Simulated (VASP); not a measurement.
## VASP 6.6.1 run: RbCl

INCAR

```
LASPH = .TRUE.
PREC = Accurate
ENCUT = 520
ALGO = Normal
ISIF = 2
NELM = 93
LCHARG = .FALSE.
IBRION = -1
NBANDS = 15
LWAVE = .FALSE.
SIGMA = 0.01
ISMEAR = -5
NSW = 0
LREAL = .FALSE.
METAGGA = R2SCAN
EDIFF = 1E-7
```

KPOINTS

```
KPOINTS created by Atomic Simulation Environment
0
Gamma
2 1 1
0 0 0
```

POSCAR

```
Rb Cl
 1.0000000000000000
    -0.0000000000000000    3.3057264435456175    3.3057264435456175
     3.3057264435456175    0.0000000000000000    3.3057264435456175
     3.3057264435456175    3.3057264435456175    0.0000000000000000
 Rb  Cl
   1   1
Cartesian
 -0.0000000000000000 -0.0000000000000000 -0.0000000000000000
  3.3057264435456175  3.3057264435456175  3.3057264435456175
```

The recommended PBE PAW datasets give the neutral cell 16 valence electrons.

Command

```
mpirun -np 1 vasp_std
```

Standard output (part)

```
POSCAR found type information on POSCAR RbCl
 POSCAR found :  2 types and       2 ions
 LDA part: xc-table for (None), standard interpolation
|     Your reciprocal lattice and k-lattice belong to different lattice       |
|     classes:                                                                |
|        The reciprocal lattice is body-centered cubic,                       |
|        whereas your k-lattice is rhombohedral (trigonal).                   |
|     Results are often still useful ...                                      |
|     EEEEEEE  RRRRRR   RRRRRR   OOOOOOO  RRRRRR      ###     ###     ###     |
|     E        R     R  R     R  O     O  R     R     ###     ###     ###     |
|     E        R     R  R     R  O     O  R     R     ###     ###     ###     |
|     EEEEE    RRRRRR   RRRRRR   O     O  RRRRRR       #       #       #      |
|     E        R    R   R    R   O     O  R    R      ###     ###     ###     |
|     EEEEEEE  R     R  R     R  OOOOOOO  R     R     ###     ###     ###     |
|     IBZKPT: tetrahedron method fails for NKPT<4. NKPT = 2                   |
|       ---->  I REFUSE TO CONTINUE WITH THIS SICK JOB ... BYE!!! <----       |
```

VASP stopped before the first electronic step.

Problem. Find the fault in these files.

Solution. Tetrahedra on too few k points. VASP stopped before the first electronic step.

Run time: the VASP run behind this (2 atoms in its input) lasted 0.9 s of wall time on one MPI rank of Intel Xeon Platinum 8488C. The host was shared with other jobs, which can slow a run.
